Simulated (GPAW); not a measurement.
The system is SiO2.

```
CELL_PARAMETERS angstrom
5.06109 0.00000 0.00000
-2.53054 4.38303 0.00000
0.00000 0.00000 5.54050
ATOMIC_POSITIONS crystal
Si 0.50000 0.00000 0.00000
Si 0.00000 0.50000 0.66667
Si 0.50000 0.50000 0.33333
O 0.41726 0.20863 0.16667
O 0.79137 0.20863 0.83333
O 0.79137 0.58274 0.50000
O 0.58274 0.79137 0.16667
O 0.20863 0.79137 0.83333
O 0.20863 0.41726 0.50000
```

The cell comes from a database or a generator and needn't be the stable form of this composition.

```yaml
Program: GPAW 26.7.0
Task: relaxation of cell and atoms
Functional: PBE
Dispersion: D3(BJ)
Potentials_or_basis: GPAW PAW data sets (gpaw-data 1.2.1)
Cutoff: 800 eV
Basis: pw
k_mesh: 4 × 4 × 3
Occupations: fermi-dirac, width 0.05 eV
Spin: no spin polarisation
```

At the start: pressure 6.6 GPa; volume 13.66 Å³/atom.

Question: How do energy, volume and symmetry change on relaxing?

Answer: Over 6 steps the energy falls by 11.1 meV/atom and the volume is 14.04 Å³/atom (+2.8 %); space group P6_222 (No. 180, to 0.05 Å).

Step by step:
| step | energy change (eV) | largest force (eV/Å) | pressure (GPa) | volume (Å³) |
| --- | --- | --- | --- | --- |
| 1 | 0.0000 | 0.4405 | 6.60 | 122.90 |
| 2 | -0.0279 | 0.3535 | 5.65 | 123.23 |
| 3 | -0.0902 | 0.0637 | 1.21 | 124.90 |
| 4 | -0.0911 | 0.0646 | 1.10 | 124.99 |
| 5 | -0.0997 | 0.0203 | -0.07 | 126.32 |
| 6 | -0.0998 | 0.0043 | -0.03 | 126.37 |

Final structure:
```yaml
crystal:
  lattice:
    - [5.10686, 0.00000, 0.00000]
    - [-2.55343, 4.42266, 0.00000]
    - [0.00000, 0.00000, 5.59529]
  atoms:
    - { symbol: Si, position: [0.50000, 0.00000, 0.00000] }
    - { symbol: Si, position: [0.00000, 0.50000, 0.66667] }
    - { symbol: Si, position: [0.50000, 0.50000, 0.33333] }
    - { symbol: O, position: [0.41240, 0.20620, 0.16667] }
    - { symbol: O, position: [0.79380, 0.20620, 0.83333] }
    - { symbol: O, position: [0.79382, 0.58763, 0.50000] }
    - { symbol: O, position: [0.58760, 0.79380, 0.16667] }
    - { symbol: O, position: [0.20620, 0.79380, 0.83333] }
    - { symbol: O, position: [0.20618, 0.41237, 0.50000] }
```

Caveat: the k mesh is coarse; the real-space grid changes only in steps as the cell moves.

Run time: a run of the PBE+D3(BJ) cell relaxation behind this (9 atoms in its input) took 4.4 min of wall time on one thread of AMD EPYC 7R43 (Zen 3). The host was shared with other jobs, which can slow a run.
